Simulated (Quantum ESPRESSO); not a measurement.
# In2Au (Fm-3m) in Quantum ESPRESSO: notebook

The runs below take In2Au through band structure, single point, equation of state, with PBEsol, r2SCAN.

All numbers are computed with Quantum ESPRESSO 7.5; they aren't measurements. Logs are shortened: lines on timing, memory, paths and dates and some standing lists are left out, and cuts for length are marked.

### 1 The structure

It takes space group Fm-3m (No. 225, cubic). The conventional cell has a = 6.502 Å, b = 6.502 Å, c = 6.502 Å, α = 90.00°, β = 90.00°, γ = 90.00°. Around Au (site symmetry m-3m) lie 8 In at 2.82 Å. In (site symmetry -43m) is surrounded by 4 Au at 2.82 Å.

### 2 Band structure, PBEsol

Contents of pw.in:

```
&CONTROL
  calculation = 'scf'
  prefix = 'pwscf'
  outdir = './tmp'
  pseudo_dir = './pseudo'
  tprnfor = .true.
  tstress = .true.
  disk_io = 'low'
/
&SYSTEM
  ibrav = 0
  nat = 3
  ntyp = 2
  ecutwfc = 56
  ecutrho = 448
  nbnd = 27
  occupations = 'smearing'
  smearing = 'fd'
  degauss = 0.00367493
/
&ELECTRONS
  conv_thr = 6d-10
  electron_maxstep = 120
  mixing_beta = 0.5
/
ATOMIC_SPECIES
Au   196.9666 au_pbesol_v1.uspp.F.UPF
In   114.8180 in_pbesol_v1.4.uspp.F.UPF
CELL_PARAMETERS angstrom
   0.0000000000    3.2510000000    3.2510000000
   3.2510000000    0.0000000000    3.2510000000
   3.2510000000    3.2510000000    0.0000000000
ATOMIC_POSITIONS crystal
Au     0.0000000000    0.0000000000    0.0000000000
In     0.7500000000    0.7500000000    0.7500000000
In     0.2500000000    0.2500000000    0.2500000000
K_POINTS automatic
7 7 7 0 0 0
```

Contents of bands.in:

```
&CONTROL
  calculation = 'bands'
  prefix = 'pwscf'
  outdir = './tmp'
  pseudo_dir = './pseudo'
  disk_io = 'low'
  verbosity = 'high'
/
&SYSTEM
  ibrav = 0
  nat = 3
  ntyp = 2
  ecutwfc = 56
  ecutrho = 448
  nbnd = 27
  occupations = 'smearing'
  smearing = 'fd'
  degauss = 0.00367493
/
&ELECTRONS
  conv_thr = 1d-08
  electron_maxstep = 120
  mixing_beta = 0.5
  diago_full_acc = .true.
  startingwfc = 'random'
/
ATOMIC_SPECIES
Au   196.9666 au_pbesol_v1.uspp.F.UPF
In   114.8180 in_pbesol_v1.4.uspp.F.UPF
CELL_PARAMETERS angstrom
   0.0000000000    3.2510000000    3.2510000000
   3.2510000000    0.0000000000    3.2510000000
   3.2510000000    3.2510000000    0.0000000000
ATOMIC_POSITIONS crystal
Au     0.0000000000    0.0000000000    0.0000000000
In     0.7500000000    0.7500000000    0.7500000000
In     0.2500000000    0.2500000000    0.2500000000
K_POINTS crystal
60
 0.0000000000  0.0000000000  0.0000000000 1
 0.0625000000  0.0000000000  0.0625000000 1
 0.1250000000  0.0000000000  0.1250000000 1
 0.1875000000  0.0000000000  0.1875000000 1
 0.2500000000  0.0000000000  0.2500000000 1
 0.3125000000  0.0000000000  0.3125000000 1
 0.3750000000  0.0000000000  0.3750000000 1
 0.4375000000  0.0000000000  0.4375000000 1
 0.5000000000  0.0000000000  0.5000000000 1
 0.5000000000  0.0625000000  0.5625000000 1
 0.5000000000  0.1250000000  0.6250000000 1
 0.5000000000  0.1875000000  0.6875000000 1
 0.5000000000  0.2500000000  0.7500000000 1
 0.4375000000  0.3125000000  0.7500000000 1
 0.3750000000  0.3750000000  0.7500000000 1
 0.3375000000  0.3375000000  0.6750000000 1
 0.3000000000  0.3000000000  0.6000000000 1
 0.2625000000  0.2625000000  0.5250000000 1
 0.2250000000  0.2250000000  0.4500000000 1
 0.1875000000  0.1875000000  0.3750000000 1
 0.1500000000  0.1500000000  0.3000000000 1
 0.1125000000  0.1125000000  0.2250000000 1
 0.0750000000  0.0750000000  0.1500000000 1
 0.0375000000  0.0375000000  0.0750000000 1
 0.0000000000  0.0000000000  0.0000000000 1
 0.0625000000  0.0625000000  0.0625000000 1
 0.1250000000  0.1250000000  0.1250000000 1
 0.1875000000  0.1875000000  0.1875000000 1
 0.2500000000  0.2500000000  0.2500000000 1
 0.3125000000  0.3125000000  0.3125000000 1
 0.3750000000  0.3750000000  0.3750000000 1
 0.4375000000  0.4375000000  0.4375000000 1
 0.5000000000  0.5000000000  0.5000000000 1
 0.5250000000  0.4500000000  0.5250000000 1
 0.5500000000  0.4000000000  0.5500000000 1
 0.5750000000  0.3500000000  0.5750000000 1
 0.6000000000  0.3000000000  0.6000000000 1
 0.6250000000  0.2500000000  0.6250000000 1
 0.5833333333  0.2500000000  0.6666666667 1
 0.5416666667  0.2500000000  0.7083333333 1
 0.5000000000  0.2500000000  0.7500000000 1
 0.5000000000  0.2857142857  0.7142857143 1
 0.5000000000  0.3214285714  0.6785714286 1
 0.5000000000  0.3571428571  0.6428571429 1
 0.5000000000  0.3928571429  0.6071428571 1
 0.5000000000  0.4285714286  0.5714285714 1
 0.5000000000  0.4642857143  0.5357142857 1
 0.5000000000  0.5000000000  0.5000000000 1
 0.4821428571  0.4821428571  0.5357142857 1
 0.4642857143  0.4642857143  0.5714285714 1
 0.4464285714  0.4464285714  0.6071428571 1
 0.4285714286  0.4285714286  0.6428571429 1
 0.4107142857  0.4107142857  0.6785714286 1
 0.3928571429  0.3928571429  0.7142857143 1
 0.3750000000  0.3750000000  0.7500000000 1
 0.6250000000  0.2500000000  0.6250000000 1
 0.5937500000  0.1875000000  0.5937500000 1
 0.5625000000  0.1250000000  0.5625000000 1
 0.5312500000  0.0625000000  0.5312500000 1
 0.5000000000  0.0000000000  0.5000000000 1
```

Potentials or basis: GBRV 1.5 PBEsol.

The run is started by

```console
> OMP_NUM_THREADS=1 mpirun -n 2 pw.x -nk 2 -in pw.in > pw.out
> OMP_NUM_THREADS=1 mpirun -n 2 pw.x -nk 2 -in bands.in > bands.out
```

pw.out:

```text
This program is part of the open-source Quantum ESPRESSO suite
     for quantum simulation of materials; please cite
[... 13 lines left out ...]
     --------------------
     sticks:   dense  smooth     PW     G-vecs:    dense   smooth      PW
     Sum        2335    1159    349                74249    26301    4279

     Using Slab Decomposition

     bravais-lattice index     =            0
     lattice parameter (alat)  =       8.6882  a.u.
     unit-cell volume          =     463.7431 (a.u.)^3
     number of atoms/cell      =            3
     number of atomic types    =            2
     number of electrons       =        37.00
     number of Kohn-Sham states=           27
     kinetic-energy cutoff     =      56.0000  Ry
     charge density cutoff     =     448.0000  Ry
     scf convergence threshold =      6.0E-10
     mixing beta               =       0.5000
     number of iterations used =            8  plain     mixing
     Exchange-correlation= SLA  PW   PSX  PSC
                           (   1   4  10   8   0   0   0)

     celldm(1)=   8.688220  celldm(2)=   0.000000  celldm(3)=   0.000000
     celldm(4)=   0.000000  celldm(5)=   0.000000  celldm(6)=   0.000000

     crystal axes: (cart. coord. in units of alat)
               a(1) = (   0.000000   0.707107   0.707107 )
               a(2) = (   0.707107   0.000000   0.707107 )
               a(3) = (   0.707107   0.707107   0.000000 )

     reciprocal axes: (cart. coord. in units 2 pi/alat)
               b(1) = ( -0.707107  0.707107  0.707107 )
               b(2) = (  0.707107 -0.707107  0.707107 )
               b(3) = (  0.707107  0.707107 -0.707107 )

     PseudoPot. # 1 for Au read from file:
     au_pbesol_v1.uspp.F.UPF
     Pseudo is Ultrasoft + core correction, Zval = 11.0
     Generated by new atomic code, or converted to UPF format
     Using radial grid of  985 points,  7 beta functions with:
                l(1) =   0
                l(2) =   0
                l(3) =   1
                l(4) =   1
                l(5) =   2
                l(6) =   2
                l(7) =   3
     Q(r) pseudized with  6 coefficients,  rinner =    1.900   1.900   1.900
                                                       1.900   1.900   1.900
                                                       1.900

     PseudoPot. # 2 for In read from file:
     in_pbesol_v1.4.uspp.F.UPF
     Pseudo is Ultrasoft + core correction, Zval = 13.0
     Generated by new atomic code, or converted to UPF format
     Using radial grid of  889 points,  6 beta functions with:
                l(1) =   0
                l(2) =   0
                l(3) =   1
                l(4) =   1
                l(5) =   2
                l(6) =   2
     Q(r) pseudized with  6 coefficients,  rinner =    1.400   1.400   1.400
                                                       1.400   1.400

     atomic species   valence    mass     pseudopotential
     Au               11.00   196.96660     Au( 1.00)
     In               13.00   114.81800     In( 1.00)

     48 Sym. Ops., with inversion, found

   Cartesian axes

     site n.     atom                  positions (alat units)
         1        Au     tau(   1) = (   0.0000000   0.0000000   0.0000000  )
         2        In     tau(   2) = (   1.0606602   1.0606602   1.0606602  )
         3        In     tau(   3) = (   0.3535534   0.3535534   0.3535534  )

     number of k points=    20  Fermi-Dirac smearing, width (Ry)=  0.0037
                       cart. coord. in units 2pi/alat
        k(    1) = (   0.0000000   0.0000000   0.0000000), wk =   0.0058309
        k(    2) = (   0.1010153   0.1010153  -0.1010153), wk =   0.0466472
        k(    3) = (   0.2020305   0.2020305  -0.2020305), wk =   0.0466472
        k(    4) = (   0.3030458   0.3030458  -0.3030458), wk =   0.0466472
        k(    5) = (   0.2020305  -0.0000000   0.0000000), wk =   0.0349854
        k(    6) = (   0.3030458   0.1010153  -0.1010153), wk =   0.1399417
[... 12 lines left out ...]
[... 49 lines left out ...]

    -3.2303  -3.1682  -3.1265  -3.0933  -3.0688  -2.8897  -2.8688  -2.8498
    -2.7615  -2.6847   2.1650   5.5492   6.0273   6.0820   6.6761   6.7501
    10.5571  10.9322  14.0513  14.0648  14.7398  15.1264  16.1799  17.3383
    17.5007  19.5245  20.3198

          k = 0.4041-0.0000 0.0000 (  3291 PWs)   bands (ev):

    -3.2440  -3.1799  -3.0581  -3.0361  -3.0361  -2.9157  -2.9086  -2.9086
    -2.8186  -2.6432   2.8286   5.3564   6.2315   6.2315   6.5056   6.7467
     9.9795  10.9469  10.9469  11.3939  14.4644  18.2603  18.3774  18.3774
    20.4061  20.5747  20.5747

          k = 0.5051 0.1010-0.1010 (  3272 PWs)   bands (ev):

    -3.2079  -3.1770  -3.0112  -3.0001  -2.9971  -2.9718  -2.9466  -2.9392
    -2.8286  -2.6793   3.6662   5.1852   6.2048   6.3670   6.6054   6.7394
     8.2721   9.5888  10.4772  12.2431  14.8536  18.0390  18.4121  19.1438
    21.6734  21.6926  22.4913

          k =-0.1010-0.5051 0.5051 (  3270 PWs)   bands (ev):

    -3.1300  -3.1299  -3.0897  -3.0070  -2.9818  -2.9576  -2.9508  -2.8805
    -2.8660  -2.7754   4.4451   5.1113   6.0690   6.4273   6.6732   6.7935
     7.1294   8.6620  10.7238  12.8025  16.5204  17.2835  17.6768  19.3689
    20.2093  20.7040  23.3187

          k = 0.0000-0.4041 0.4041 (  3274 PWs)   bands (ev):

    -3.1453  -3.0843  -3.0276  -3.0225  -3.0214  -2.9462  -2.9210  -2.9081
    -2.8916  -2.8009   3.8790   5.1649   6.1499   6.3979   6.5802   6.6997
     8.2020   8.2460  11.6205  13.3153  16.2711  16.7202  17.3905  19.1441
    19.4703  19.6757  22.2519

          k = 0.6061-0.0000 0.0000 (  3286 PWs)   bands (ev):

    -3.2257  -3.2099  -3.0625  -2.9866  -2.9866  -2.9462  -2.9462  -2.9381
    -2.8095  -2.6460   4.4027   5.1137   6.0164   6.5368   6.5368   6.7345
     7.6546   9.8100   9.8100  11.3096  14.0201  20.0976  20.0976  21.0151
    21.8402  22.6172  22.6178

          k =-0.0000-0.6061 0.6061 (  3284 PWs)   bands (ev):

    -3.1985  -3.1916  -3.0908  -2.9717  -2.9703  -2.9689  -2.9613  -2.9047
    -2.8235  -2.6811   5.0382   5.2167   5.5012   6.5753   6.6886   6.8163
     7.1298   8.7806   9.9045  12.0758  14.6376  19.4169  19.4284  20.6179
    21.5133  21.7888  23.3695

          k = 0.4041 0.2020 0.0000 (  3274 PWs)   bands (ev):

    -3.2008  -3.1450  -3.0355  -3.0244  -3.0069  -2.9490  -2.9394  -2.9065
    -2.8450  -2.7049   3.1060   5.2774   6.1461   6.2860   6.5867   6.7632
     9.1352   9.4375  11.4229  13.5289  15.5560  15.7705  17.4335  18.7171
    19.4030  21.5396  21.9628

          k =-0.2020-0.4041 0.6061 (  3278 PWs)   bands (ev):

    -3.1388  -3.1085  -3.0463  -3.0197  -2.9940  -2.9491  -2.9448  -2.9031
    -2.8772  -2.7871   4.0369   5.1321   6.1574   6.3756   6.6140   6.7806
     7.4241   9.0943  10.6847  14.2573  14.9578  16.8787  18.1807  18.7285
    19.5566  21.0678  23.1206

          k =-0.1010-0.5051 0.7071 (  3298 PWs)   bands (ev):

    -3.1836  -3.1675  -3.0776  -2.9942  -2.9812  -2.9587  -2.9500  -2.9034
    -2.8381  -2.7105   4.5640   5.0995   5.9825   6.5463   6.6023   6.8140
     7.4863   8.6573   9.7034  13.1011  15.1401  17.2325  19.7918  19.9653
    20.8225  22.4437  22.7459

          k = 0.0000-0.4041 0.6061 (  3286 PWs)   bands (ev):

    -3.1286  -3.1254  -3.1155  -3.0442  -2.9708  -2.9609  -2.9276  -2.8686
    -2.8353  -2.7929   4.8482   5.1214   6.0426   6.3294   6.5581   6.8744
     7.5061   7.9157   9.8130  14.0791  16.0564  16.6555  17.8958  19.6028
    21.0865  21.8238  22.9254

     the Fermi energy is    11.5986 ev

!    total energy              =    -381.18118191 Ry
     estimated scf accuracy    <          1.5E-11 Ry
     smearing contrib. (-TS)   =      -0.00104428 Ry
     internal energy E=F+TS    =    -381.18013763 Ry

     The total energy is F=E-TS. E is the sum of the following terms:
     one-electron contribution =     -81.50185823 Ry
     hartree contribution      =      75.71792146 Ry
     xc contribution           =    -136.81160267 Ry
     ewald contribution        =    -238.58459819 Ry

     convergence has been achieved in  11 iterations

     Forces acting on atoms (cartesian axes, Ry/au):

     atom    1 type  1   force =     0.00000000    0.00000000    0.00000000
     atom    2 type  2   force =     0.00000000    0.00000000    0.00000000
     atom    3 type  2   force =     0.00000000    0.00000000    0.00000000

     Total force =     0.000000     Total SCF correction =     0.000000

     Computing stress (Cartesian axis) and pressure

          total   stress  (Ry/bohr**3)                   (kbar)     P=       11.07
   0.00007527  -0.00000000   0.00000000           11.07       -0.00        0.00
  -0.00000000   0.00007527  -0.00000000           -0.00       11.07       -0.00
   0.00000000  -0.00000000   0.00007527            0.00       -0.00       11.07

=------------------------------------------------------------------------------=
   JOB DONE.
=------------------------------------------------------------------------------=
```

Run time: 1.8 min. Hardware: 2 MPI ranks of Arm Neoverse V1, shared host; peak memory 0.62 GiB.

Results:

* Free energy: -5186.2342 eV
* Pressure: 1.1 GPa
* Band gap on the k mesh: none (metal or under the smearing width)

Levels at the corners of the path, in eV from the Fermi level:
```tsv
point	band 17	band 18	band 19	band 20	band 21	band 22
Γ	0.26	3.04	3.04	3.04	3.72	3.72
X	-4.30	-1.95	-1.95	-0.30	2.37	8.97
W	-3.97	-3.97	-2.20	3.61	3.61	5.02
K	-4.38	-3.41	-1.20	1.02	4.37	6.57
Γ	0.26	3.04	3.04	3.04	3.72	3.72
L	-4.72	0.82	0.82	1.72	2.71	3.59
U	-4.38	-3.41	-1.20	1.02	4.37	6.57
W	-3.97	-3.97	-2.20	3.61	3.61	5.02
L	-4.72	0.82	0.82	1.72	2.71	3.59
K	-4.38	-3.41	-1.20	1.02	4.37	6.57
U	-4.38	-3.41	-1.20	1.02	4.37	6.57
X	-4.30	-1.95	-1.95	-0.30	2.37	8.97
```

Caveat: spin-orbit coupling is left out, which moves the levels of the heavy elements.

### 3 Single point, r2SCAN, 21.53 Å³/atom

Contents of pw.in:

```
&CONTROL
  calculation = 'scf'
  prefix = 'pwscf'
  outdir = './tmp'
  pseudo_dir = './pseudo'
  tstress = .true.
  disk_io = 'nowf'
/
&SYSTEM
  ibrav = 0
  nat = 3
  ntyp = 2
  ecutwfc = 70
  nbnd = 31
  input_dft = 'r2scan'
  occupations = 'smearing'
  smearing = 'fd'
  degauss = 0.00367493
  nosym = .true.
  nr1 = 48
  nr2 = 48
  nr3 = 48
/
&ELECTRONS
  conv_thr = 1d-08
  electron_maxstep = 120
  mixing_beta = 0.5
/
ATOMIC_SPECIES
Au   196.9666 Au_ONCV_PBE-1.2.upf
In   114.8180 In_ONCV_PBE-1.2.upf
CELL_PARAMETERS angstrom
   0.0000000000    3.1846344394    3.1846344394
   3.1846344394    0.0000000000    3.1846344394
   3.1846344394    3.1846344394    0.0000000000
ATOMIC_POSITIONS crystal
Au     0.0000000000    0.0000000000    0.0000000000
In     0.7500000000    0.7500000000    0.7500000000
In     0.2500000000    0.2500000000    0.2500000000
K_POINTS automatic
5 5 5 0 0 0
```

Potentials or basis: SG15 PBE 1.2.

The run is started by

```console
> OMP_NUM_THREADS=1 mpirun -n 4 pw.x -nk 2 -in pw.in > pw.out
```

Run time: 1.9 min. Hardware: 4 MPI ranks of Intel Xeon Platinum 8488C (Sapphire Rapids), shared host; peak memory 0.44 GiB.

Results (log left out):

- Free energy: -6562.7962 eV
- Pressure: 6.9 GPa
- Band gap on the k mesh: none (metal or under the smearing width)

Caveat: the k mesh is coarse; the potentials were made for another functional, which shifts forces and pressure.

(Part 1 of 2 ends here.)
